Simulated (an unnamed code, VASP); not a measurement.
## Two plane-wave programs on MgZnO2

Contents of INCAR:

```
ALGO = Normal ; EDIFF = 1E-7
ENCUT = 520 ; GGA = PE
ISIF = 2 ; ISMEAR = 0
LASPH = True ; LCHARG = True
LELF = True ; LREAL = False
LVHAR = True ; LWAVE = False
NBANDS = 21 ; NELM = 100
PREC = Accurate ; SIGMA = 0.1
```

File KPOINTS:

```
k-points
0
Gamma
  6 6 4
```

The input POSCAR:

```
MgZnO2
1.0
    3.3057012125      0.0000000000      0.0000000000
   -1.6528506062      2.8628212273      0.0000000000
    0.0000000000      0.0000000000      5.2091000000
Mg Zn O
1 1 2
Direct
    0.3333333300      0.6666666700      0.4967400000
    0.6666666700      0.3333333300      0.0031840000
    0.3333333300      0.6666666700      0.8827320000
    0.6666666700      0.3333333300      0.3893440000
```

Input for the unnamed code:

```yaml
crystal:
  lattice:
    - [3.3057012125, 0.0, 0.0]
    - [-1.6528506062, 2.8628212273, 0.0]
    - [0.0, 0.0, 5.2091]
  atoms:
    - { symbol: Mg, position: [0.33333333, 0.66666667, 0.49674] }
    - { symbol: Zn, position: [0.66666667, 0.33333333, 0.003184] }
    - { symbol: O, position: [0.33333333, 0.66666667, 0.882732] }
    - { symbol: O, position: [0.66666667, 0.33333333, 0.389344] }
basis:
  ecutwfc: 420
kpoints:
  mp_grid: { grid: [6, 6, 4] }
hamiltonian:
  xc: pbe
scf:
  occupations: { method: gaussian, width: 0.1 }
output:
  forces: true
  stress: true
  eigenvalues: true
```

The cell comes from a database or a generator and needn't be the stable form of this composition.

Alike in both runs: task single point; functional PBE; k mesh 6 × 6 × 4; occupations gaussian, width 0.1 eV; no spin polarisation.

```csv
,VASP,unnamed code
version,VASP 6.6.1,unnamed code
potentials or method,"VASP PAW PBE potentials, release 64 (Mg, Zn, O)","scalar-relativistic, plane waves, PAW"
plane-wave cutoff (eV),520,420
valence electrons in the cell,26,34
```

The unnamed code gave:

```
gap on the k mesh at the Fermi level (eV) : 1.72
least direct gap on the mesh (eV)         : 1.72
pressure (GPa)                            : -0.7
rms of the force components (eV/Å)        : 0.011
```

Problem. Which values does VASP return?

Solution. gap on the k mesh at the Fermi level (eV): 1.70; least direct gap on the mesh (eV): 1.70; pressure (GPa): -0.5; rms of the force components (eV/Å): 0.025.

Atom by atom the forces differ by 0.025 eV/Å (rms over components). The two sets of potentials don't hold the same shells in valence.

How long it took:

- unnamed code: 1.9 s of wall time on 1 thread of an Arm Neoverse V2, started by `dft run input.yaml --threads 1 --pin off --max-ram 2560MiB --backend cpu --events-out ev --progress --plain --runs-dir out`.

Each time is that of a single run on a host shared with other jobs, which can slow it. A run may also have computed things that aren't shown. The unnamed code was a development build.
